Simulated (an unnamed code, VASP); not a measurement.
# Two plane-wave programs on KBr

```
K Br
1.0
     0.00000    3.18603    3.18603
     3.18603    0.00000    3.18603
     3.18603    3.18603    0.00000
K Br
1 1
Direct
  0.00000 0.00000 0.00000
  0.50000 0.50000 0.50000
```

Alike in both runs: functional LDA; k mesh 7 × 7 × 7; no spin polarisation.

The unnamed code relaxed the structure, and its values are those at the end. VASP's run is a single point on that final structure, the one shown.

|  | VASP | unnamed code |
| --- | --- | --- |
| version | VASP 6.6.1 | unnamed code |
| potentials or method | VASP PAW LDA potentials, release 64 (K_sv, Br) | PAW plane waves |
| plane-wave cutoff (eV) | 520 | 420 |
| occupations | fermi-dirac, width 0.1 eV | fermi-dirac |
| valence electrons in the cell | 16 | 16 |

|  | VASP | unnamed code | unnamed code less VASP |
| --- | --- | --- | --- |
| gap on the k mesh at the Fermi level (eV) | 4.33 | 4.32 | -0.008 |
| pressure (GPa) | 0.1 | 0.0 | -0.09 |

LDA gaps usually lie below the measured ones, often by a third to a half.
